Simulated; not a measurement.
Here is a calculation.

input.yaml

```yaml
crystal:
  lattice:
    - [4.52, 0.0, 0.0]
    - [-2.26, 3.9144348251, 0.0]
    - [0.0, 0.0, 7.33]
  atoms:
    - { symbol: Te, position: [0.6666666667, 0.3333333333, 0.885] }
    - { symbol: Te, position: [0.3333333333, 0.6666666667, 0.385] }
    - { symbol: Mg, position: [0.6666666667, 0.3333333333, 0.5] }
    - { symbol: Mg, position: [0.3333333333, 0.6666666667, 0.0] }
hamiltonian:
  xc: pbesol
  pseudopotentials: { kind: paw }
kpoints:
  mp_grid: { grid: [7, 7, 4] }
scf:
  occupations: { method: fermi_dirac, width: 0.02 }
output:
  forces: true
  stress: true
  eigenvalues: true
  write_density: true
  write_potential: true
  elf: true
  volumetric_format: npy
```

Potentials or basis: built-in PAW.

The run is started by

```bash
$ dft run input.yaml --threads 2 --pin off --max-ram 5632MiB --backend cpu --events-out ev --progress --plain --runs-dir out
```

(1) What does it give for the pressure?

(2) What does it give for the band gap on the k mesh?

(3) Predict the largest force.

Results:

(1) 1.2 GPa.

(2) 2.43 eV, direct.

(3) 0.225 eV/Å.

Caveat: odd divisions of the mesh miss points on the zone boundary, where band edges often lie, so the gap on the mesh can be too wide; spin-orbit coupling is left out, which moves the levels of the heavy elements; the PAW data sets come from PBE, with cores solved anew for the run's functional, which leaves a small shift of forces and pressure.

A run of the calculation behind this (4 atoms in its input) needed 6.7 s of wall time on 2 threads of Arm Neoverse V1, with a peak memory of 0.38 GiB. The host was shared with other jobs. The program was a development build.
